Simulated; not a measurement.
Wanted: the native input for a run.

```yaml
Task: relaxation of cell and atoms
Functional: BLYP
Potentials_or_basis: built-in PAW
Cutoff: "420 eV (not typed: the program's choice for these potentials)"
k_mesh: 9 × 9 × 1
Occupations: fermi-dirac, width 0.05 eV
Spin: no spin polarisation
```

Te2Mo, a slab with vacuum:

```
Te Mo
1.0
     3.56138    0.00000    0.00000
    -1.78069    3.08425    0.00000
     0.00000    0.00000   38.99027
Te Mo
8 4
Cartesian
  0.0000 2.0562 12.7975
  0.0000 2.0562 37.1116
  1.7807 1.0281 5.4618
  1.7807 1.0281 29.7742
  1.7807 1.0281 1.8786
  1.7807 1.0281 26.1928
  0.0000 2.0562 9.2161
  0.0000 2.0562 33.5285
  1.7807 1.0281 11.0084
  1.7807 1.0281 35.3197
  0.0000 2.0562 3.6706
  0.0000 2.0562 27.9818
```

One way to write it, as run:

input.yaml

```yaml
crystal:
  lattice:
    - [3.5613831954, 0.0, 0.0]
    - [-1.7806915977, 3.0842483198, 0.0]
    - [0.0, 0.0, 38.99026814]
  atoms:
    - { symbol: Te, position: [0.3333333333, 0.6666666667, 0.32822317] }
    - { symbol: Te, position: [0.3333333333, 0.6666666667, 0.95181809] }
    - { symbol: Te, position: [0.6666666667, 0.3333333333, 0.14008092] }
    - { symbol: Te, position: [0.6666666667, 0.3333333333, 0.76363067] }
    - { symbol: Te, position: [0.6666666667, 0.3333333333, 0.04818191] }
    - { symbol: Te, position: [0.6666666667, 0.3333333333, 0.67177683] }
    - { symbol: Te, position: [0.3333333333, 0.6666666667, 0.23636933] }
    - { symbol: Te, position: [0.3333333333, 0.6666666667, 0.85991908] }
    - { symbol: Mo, position: [0.6666666667, 0.3333333333, 0.282338] }
    - { symbol: Mo, position: [0.6666666667, 0.3333333333, 0.90585884] }
    - { symbol: Mo, position: [0.3333333333, 0.6666666667, 0.09414116] }
    - { symbol: Mo, position: [0.3333333333, 0.6666666667, 0.717662] }
hamiltonian:
  xc: blyp
  pseudopotentials: { kind: paw }
kpoints:
  mp_grid: { grid: [9, 9, 1] }
scf:
  occupations: { method: fermi_dirac, width: 0.05 }
output:
  forces: true
  stress: true
  eigenvalues: true
relax:
  f_tol: 0.01
  max_steps: 40
  cell: { stress_tol: 0.05 }
```

Potentials or basis: built-in PAW.

Launch:

```console
$ dft run input.yaml --threads 4 --pin off --max-ram 11264MiB --backend cpu --events-out ev --progress --plain --runs-dir out
```

Results of the run:

| Property | Result |
| --- | --- |
| Relaxed volume | 41.21 Å³/atom |
| Relaxed cell | a = 3.676 Å, b = 3.676 Å, c = 42.261 Å, α = 90.00°, β = 90.00°, γ = 120.00° |
| Space group after relaxing (to 0.05 Å) | P-3m1 (No. 164) |
| Energy gained by relaxing | 54.7 meV/atom |
| Ionic steps | 25 |
| Largest force after relaxing | 0.006 eV/Å |
| Band gap on the k mesh | 0.86 eV, direct |

Caveat: the volume moved by over 15 %; odd divisions of the mesh miss points on the zone boundary, where band edges often lie, so the gap on the mesh can be too wide; the plane-wave basis is chosen anew once the cell has moved, so the energies of steps on either side of that aren't comparable; spin-orbit coupling is left out, which moves the levels of the heavy elements; the PAW data sets come from PBE, with cores solved anew for the run's functional, which leaves a small shift of forces and pressure; without dispersion, layers of such crystals drift apart on relaxing, which shifts levels and gaps; volumes and pressures include the vacuum.

Wall time 6.5 min on 4 threads of Arm Neoverse V1 (shared host), peak memory 1.7 GiB.
